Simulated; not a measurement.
Structure: a 5-atom cell of CaZn2Sb2 started from a crystallographic database, at its r2SCAN minimum. The symmetry is P-3m1 (No. 164, trigonal); a = 4.441 Å, c = 7.460 Å in the conventional setting, 25.48 Å³ an atom. Ca has 6 Sb at 3.21 Å; Zn has 4 Sb at 2.69–2.79 Å; Sb has 4 Zn at 2.69–2.79 Å and 3 Ca at 3.21 Å.

```
Ca Zn Sb
1.0
     4.44101    0.00000    0.00000
    -2.22050    3.84602    0.00000
     0.00000    0.00000    7.45970
Ca Zn Sb
1 2 2
Direct
  0.00000 0.00000 0.00000
  0.33333 0.66667 0.63209
  0.66667 0.33333 0.36791
  0.33333 0.66667 0.25856
  0.66667 0.33333 0.74144
```

3 runs of a PAW code on this cell differ in the functional (and in the settings that go with it). Levels are in eV from each run's valence top; v1 is the last filled band, c1 the first empty one.

Run A, mean stress 0.0 GPa (compression positive):

| point | v5 | v3 | v1 | c1 | c2 | c3 |
| --- | --- | --- | --- | --- | --- | --- |
| Γ | -1.45 | -0.10 | 0.00 | 0.14 | 1.68 | 2.03 |
| M | -4.91 | -2.57 | -1.54 | 0.35 | 2.36 | 2.46 |
| K | -5.25 | -2.69 | -2.58 | 2.14 | 2.65 | 2.65 |
| A | -2.44 | -0.93 | -0.83 | 0.24 | 1.83 | 2.32 |

Run B, mean stress -3.3 GPa (compression positive):

| point | v5 | v3 | v1 | c1 | c2 | c3 |
| --- | --- | --- | --- | --- | --- | --- |
| Γ | -1.42 | -0.39 | 0.00 | 0.00 | 1.00 | 1.55 |
| M | -4.85 | -2.47 | -1.52 | 0.00 | 1.94 | 2.02 |
| K | -5.18 | -2.61 | -2.50 | 1.73 | 2.19 | 2.19 |
| A | -2.48 | -0.90 | -0.86 | -0.25 | 1.35 | 1.93 |

Run C, mean stress +0.7 GPa (compression positive):

| point | v5 | v3 | v1 | c1 | c2 | c3 |
| --- | --- | --- | --- | --- | --- | --- |
| Γ | -1.52 | -0.07 | 0.00 | 0.48 | 1.94 | 2.38 |
| M | -5.22 | -2.69 | -1.61 | 0.61 | 2.71 | 2.75 |
| K | -5.53 | -2.86 | -2.77 | 2.27 | 3.19 | 3.19 |
| A | -2.68 | -0.98 | -0.85 | 0.61 | 2.09 | 2.78 |

Question: Match the runs to LDA, r2SCAN, HSE06.

Answer: A is r2SCAN, B is LDA, C is HSE06. In order of the gap: LDA none (overlap 0.30), r2SCAN 0.14, HSE06 0.48 eV. The stress vanishes for r2SCAN, which relaxed the cell.

Calculated for a static, non-magnetic cell.

No spin-orbit coupling is included; it can move band edges with weight on the heavy atoms by tenths of an eV.

The stress of a hybrid is loosely converged in these runs.

Where bands overlap, v1 and c1 are numbered by the electron count and aren't everywhere filled or empty.

Where bands overlap the cell is a metal at that level, and these k meshes limit energies, forces and stress. Overlaps of a few tenths of an eV in semilocal functionals can be an artefact that a hybrid or GW lifts.

The meshes of the hybrids are coarse, so their gaps aren't converged to the digits shown.

Timing: 6 timed runs behind this (inputs of 5 atoms) needed 3.5 to 65 s of wall time each (median 9.3 s), on 2 threads of AMD EPYC 7R13 (Zen 3), plus one NVIDIA H100 GPU for one of the runs. For example: LDA single point, 3.5 s on 2 threads; r2SCAN single point, 7.2 s on 2 threads; r2SCAN relaxation, 29 s on 2 threads; HSE06 single point, 65 s on one NVIDIA H100 GPU, with 2 threads. The times give a sense of scale, and aren't a controlled comparison. The hosts were shared, so the times are rough. The program was a development build.
